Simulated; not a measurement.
Level of theory: DFT PBE, scalar-relativistic, plane waves, PAW. All cells share a 420 eV cutoff and Γ-centred k meshes spaced at most about 0.3 Å⁻¹ (about 0.25 or finer for metals, 2π included). No spin polarisation.

Each guess is relaxed in cell and atoms at zero pressure, on a coarse mesh first where it starts far from rest and then on a converged one. The steps can't lower the symmetry of the start, but it can rise. Energies are static (0 K, no zero-point motion).

Two unrelaxed guesses for HfOs:

A.

```
CELL_PARAMETERS angstrom
0.00000 2.70656 2.70656
2.70656 0.00000 2.70656
2.70656 2.70656 0.00000
ATOMIC_POSITIONS crystal
Hf 0.00000 0.00000 0.00000
Os 0.75000 0.75000 0.75000
```

B.

```
CELL_PARAMETERS angstrom
0.00000 2.54061 2.54061
2.54061 0.00000 2.54061
2.54061 2.54061 0.00000
ATOMIC_POSITIONS crystal
Hf 0.50000 0.50000 0.50000
Os 0.00000 0.00000 0.00000
```

**Question.** Do they relax into the same structure? If not, which is lower?

**Answer.** No. B ends lower, by 0.94 eV/atom. A: F-43m at 19.8 Å³/atom → F-43m (zinc blende type) at 26.3 Å³/atom; B: Fm-3m at 16.4 Å³/atom → Fm-3m (rock salt type) at 19.7 Å³/atom. Counting all near atoms (those within 1.25 times the shortest distance at each site), the end of A has Hf 4, Os 4 and the end of B has Hf 6, Os 6. End of A. Conventional cell: a = 5.949 Å. Around Hf lie 4 Os at 2.58 Å; around Os lie 4 Hf at 2.58 Å. End of B. Conventional cell: a = 5.398 Å. Around Hf lie 6 Os at 2.70 Å and 12 Hf at 3.82 Å; around Os lie 6 Hf at 2.70 Å.

Ends held by symmetry can be saddle points. Neither end is the lowest form computed: that has the caesium chloride type, space group Pm-3m (No. 221), is reached from a cell as deposited in COD and lies 1.02 eV/atom below the better end. Even the lowest of the cells shown lies +0.36 eV/atom against the elements. Spin–orbit coupling, which can matter for Hf and Os, is left out. Some candidate types were left out of the draw beforehand, so a known form may be missing.
